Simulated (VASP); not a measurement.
# Spontaneous polarisation by Berry phases in VASP: time against plane-wave cutoff (eV)

VASP 6.6.1. In each row only this setting changes. Both runs of a row used the same kind of processor and as many cores (4) on a shared host; rows can differ in both.

| Material | Functional | Atoms | Plane-wave cutoff (eV), loosest | Time (s) | Plane-wave cutoff (eV), tightest | Time (s) | Ratio |
|---|---|---|---|---|---|---|---|
| GaN (P6_3mc) | PBEsol | 4 | 320 | 13 | 640 | 20 | 1.6 |
| AlN (P6_3mc) | PBEsol | 4 | 320 | 19 | 640 | 32 | 1.7 |
| BaTiO₃ (R3m) | LDA | 5 | 320 | 19 | 640 | 53 | 2.8 |
| MgO (Cm) | PBEsol | 12 | 320 | 23 | 640 | 56 | 2.4 |
| SiC (P6_3mc) | PBE | 4 | 320 | 26 | 640 | 69 | 2.6 |
| BaTiO₃ (P4mm) | PBE | 5 | 320 | 77 | 640 | 182 | 2.4 |

The tightest run takes 1.6 to 2.8 times as long as the loosest, 2.4 times in the median. These times include fixed costs, such as the start and steps that the setting doesn't touch.
